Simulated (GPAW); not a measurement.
The system is ZnS2.

```
CELL_PARAMETERS angstrom
5.94543 0.00000 0.00000
0.00000 5.94543 0.00000
0.00000 0.00000 5.94543
ATOMIC_POSITIONS crystal
Zn 0.00000 0.00000 0.00000
Zn 0.00000 0.50000 0.50000
Zn 0.50000 0.00000 0.50000
Zn 0.50000 0.50000 0.00000
S 0.39975 0.39975 0.39975
S 0.60025 0.89975 0.10025
S 0.10025 0.60025 0.89975
S 0.89975 0.10025 0.60025
S 0.60025 0.60025 0.60025
S 0.39975 0.10025 0.89975
S 0.89975 0.39975 0.10025
S 0.10025 0.89975 0.39975
```

The cell comes from a database or a generator and needn't be the stable form of this composition.

Base run:

| Quantity | Value |
| --- | --- |
| Program | GPAW 26.7.0 |
| Functional | LDA |
| Potentials or basis | the program's PAW data sets (release 1.2.1) made for this functional |
| Cutoff | 600 eV |
| Basis | pw |
| k mesh | 4 × 4 × 4 |
| Occupations | fermi-dirac, width 0.05 eV |
| Spin | no spin polarisation |

Its results: band gap on the k mesh 1.26 eV, indirect (least direct gap 1.64 eV); pressure -4.6 GPa; largest force 0.266 eV/Å.

**Question.** The run is repeated on the same cell with these changes: functional from LDA to PBEsol; potentials or basis from the program's PAW data sets (release 1.2.1) made for this functional to PAW data sets generated in the run's folder for this functional. What comes out?

**Answer.** Band gap on the k mesh 1.33 eV, indirect (least direct gap 1.67 eV); pressure -1.9 GPa; largest force 0.294 eV/Å.

Wall times with 12 atoms in the input: LDA band structure, 3.3 min on 4 MPI ranks of Intel Xeon 6975P-C (Granite Rapids); PBEsol band structure, 19 min on 4 MPI ranks of AMD EPYC 7571. This isn't a like-for-like benchmark. The hosts were shared with other jobs.
